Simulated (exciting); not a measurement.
**ScAl: single point with PBE**

Crystal: ScAl.

```
Sc Al
1.0
     3.37035    0.00000    0.00000
     0.00000    3.37035    0.00000
     0.00000    0.00000    3.37035
Sc Al
1 1
Direct
  0.50000 0.50000 0.50000
  0.00000 0.00000 0.00000
```

The cell comes from a database or a generator and needn't be the stable form of this composition.

```yaml
Program: exciting sodium
Task: single point
Functional: PBE
Potentials_or_basis: all-electron LAPW+lo, shipped species files, valence relativity iora*
rgkmax: 9
k_mesh: 8 × 8 × 8
Occupations: gaussian, width 0.02 eV
Spin: no spin polarisation
outputlevel: normal
gmaxvr_cutoff_of_density_and_potential: 14 1/bohr
lmaxapw_and_lmaxmat: 10
lmaxvr: 8
nempty: 14
Valence_relativity: iora*
epsengy: 1e-05 Ha
epspot: 1e-05 Ha
maxscl: 60
Muffin-tin_radii: Sc 2.0, Al 2.0 bohr
```

- Band gap on the k mesh: none (metal or under the smearing width)
- All electrons inside the program's atomic spheres: Sc 18.49; Al 10.88 (radii Sc 2.0, Al 2.0 bohr)

Levels at points of the mesh, in eV from the Fermi level:
| k point | band 7 | band 8 | band 9 | band 10 | band 11 | band 12 | band 13 | band 14 |
| --- | --- | --- | --- | --- | --- | --- | --- | --- |
| (0.00, 0.00, 0.00) | -28.04 | -8.48 | -0.67 | -0.67 | 2.70 | 2.70 | 2.70 | 3.71 |
| (0.50, 0.00, 0.00) | -28.03 | -5.71 | -4.56 | 0.27 | 0.77 | 0.77 | 2.93 | 3.79 |
| (0.50, 0.50, 0.00) | -28.01 | -4.73 | -1.88 | -1.88 | -0.83 | 1.53 | 1.53 | 3.67 |
| (0.50, 0.50, 0.50) | -28.17 | -2.56 | -2.56 | -2.56 | -0.50 | 2.90 | 2.90 | 2.90 |

It took 2.1 min on 1 thread of Arm Neoverse V2 (shared host), peak memory 0.13 GiB.
